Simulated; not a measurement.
CrCl3:

```xyz
8
Lattice="2.9981 1.7309 5.9617 -2.9981 1.7309 5.9617 0.0000 -3.4619 5.9617" Properties=species:S:1:pos:R:3 pbc="T T T"
Cr    0.0000    0.0000    5.9642
Cr    0.0000    0.0000   11.9210
Cl    1.9326    0.1176   10.5879
Cl    1.0681   -1.6149    7.2973
Cl   -1.9326   -0.1176    7.2973
Cl   -0.8645   -1.7325   10.5879
Cl    0.8645    1.7325    7.2973
Cl   -1.0681    1.6149   10.5879
```

The cell is a database's computed one.

| Quantity | Value |
| --- | --- |
| Program | unnamed code |
| Task | relaxation of cell and atoms |
| Functional | PBEsol |
| Potentials or basis | built-in PAW |
| Cutoff | 420 eV (not typed: the program's choice for these potentials) |
| k mesh | 6 × 6 × 6 |
| Occupations | fermi-dirac, width 0.05 eV |
| Spin | collinear spin, ferromagnetic start |
| Starting moments | [3.0, 3.0, 0.0, 0.0, 0.0, 0.0, 0.0, 0.0] μB |

At the start: volume 23.20 Å³/atom.

Q: Where does the relaxation end?

A: It ends after 7 steps and the volume is 23.39 Å³/atom (+0.8 %); space group R-3 (No. 148, to 0.05 Å); moment 6.00 μB per cell.

Step by step:
```
step  energy change (eV)  largest force (eV/Å)  volume (Å³)
   1              0.0000                0.3295       185.63
   2             -0.0394                0.0613       184.84
   3             -0.0432                0.0061       183.97
   4             -0.0436                0.0092       184.91
   5             -0.0439                0.0030       186.29
   6             -0.0438                0.0010       187.14
   7             -0.0443                0.0010       187.14
```

Final structure:
```cif
data_structure
_symmetry_space_group_name_H-M 'P 1'
_symmetry_Int_Tables_number 1
_cell_length_a 7.0278
_cell_length_b 7.0278
_cell_length_c 7.0278
_cell_angle_alpha 49.947
_cell_angle_beta 49.947
_cell_angle_gamma 49.947
_cell_volume 187.14
loop_
_atom_site_label
_atom_site_type_symbol
_atom_site_fract_x
_atom_site_fract_y
_atom_site_fract_z
_atom_site_occupancy
Cr1 Cr 0.33337 0.33337 0.33337 1
Cr2 Cr 0.66663 0.66663 0.66663 1
Cl1 Cl 0.92848 0.28477 0.57181 1
Cl2 Cl 0.42819 0.07152 0.71523 1
Cl3 Cl 0.07152 0.71523 0.42819 1
Cl4 Cl 0.28477 0.57181 0.92848 1
Cl5 Cl 0.71523 0.42819 0.07152 1
Cl6 Cl 0.57181 0.92848 0.28477 1
```

Caveat: the plane-wave basis is chosen anew once the cell has moved, so the energies of steps on either side of that aren't comparable; only a ferromagnetic start was run, and an antiferromagnetic order may lie lower in energy; the PAW data sets come from PBE, with cores solved anew for the run's functional, which leaves a small shift of forces and pressure.

Run time: the PBEsol cell relaxation behind this (8 atoms in its input) needed 1.9 min on 4 threads of Arm Neoverse V2, with a peak memory of 0.91 GiB. The command was `dft run input.yaml --threads 4 --pin off --max-ram 11264MiB --backend cpu --events-out ev --progress --plain --runs-dir out`. The host was shared, and the program was a development build.
